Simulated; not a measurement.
**A vibration from a frozen displacement in SiC**

Computed with DFT PBE, scalar-relativistic, plane waves, PAW. Settings: plane waves to 420 eV, k-mesh 12×12×4 (Γ-centred), Gaussian smearing 0.05 eV. No spin polarisation. Energies are free energies at this smearing, counted from the undisturbed cell; pressure is positive in compression.

The starting cell (as given, not relaxed at this level; it stands at 3.9 GPa):

```
Si C
1.0
     3.07569    0.00000    0.00000
    -1.53785    2.66363    0.00000
     0.00000    0.00000   10.07065
Si C
4 4
Direct
  0.66667 0.33333 0.93784
  0.33333 0.66667 0.43784
  0.00000 0.00000 0.68789
  0.00000 0.00000 0.18789
  0.66667 0.33333 0.74980
  0.33333 0.66667 0.24980
  0.00000 0.00000 0.50046
  0.00000 0.00000 0.00046
```

Atom 1 (Si) is moved by x along the Cartesian unit vector (0.707, -0.707, 0.000); the cell and all other atoms stay fixed. The cell's volume is 82.50 Å³; the moved atoms weigh 28.085 u together and the others 132.299 u.

| x (Å) | ΔE (meV/cell) | total force on the moved atoms along the move (eV/Å) | pressure (GPa) |
| --- | --- | --- | --- |
| -0.4500 | 1537.75 | 5.8795 | 8.4801 |
| -0.3375 | 926.52 | 4.9316 | 6.6735 |
| -0.2250 | 440.56 | 3.6517 | 5.2390 |
| -0.1125 | 117.90 | 2.0237 | 4.2783 |
| 0.0000 | 0.00 | 0.0000 | 3.9206 |
| 0.1125 | 136.34 | -2.5179 | 4.3521 |
| 0.2250 | 591.55 | -5.7064 | 5.8356 |
| 0.3375 | 1456.03 | -9.8532 | 8.7252 |
| 0.3938 | 2081.18 | -12.4176 | 10.8362 |
| 0.4500 | 2860.48 | -15.3906 | 13.4678 |

Problem. What frequency belongs to this motion?

Solution. The force constant is k = −dF/dx = 20.185 eV/Å², from the parabola through x = -0.1125, 0 and 0.1125. In every cell the moved atoms swing against the rest, so the mass is μ = m₁m₂/(m₁ + m₂) = 23.167 u, and ν̃ = 521.5 cm⁻¹ × √(|k|/μ) = 487 cm⁻¹, at this cell's pressure of 3.9 GPa. The pattern needn't be a normal mode: ν̃² is then a weighted mean of the squared nonzero frequencies at the zone centre of this cell, taken without macroscopic field, so it lies between the lowest and the highest of them.

Problem. How far does the harmonic law reach?

Solution. At x = -0.450 Å, kx²/2 = 2043.75 meV against the computed 1537.75 meV (-24.8 %): the well softens in this direction at large amplitude.

Cost: 10 runs of about 4 core-minutes in all, on Intel Xeon 6975P-C (Granite Rapids) (shared hosts).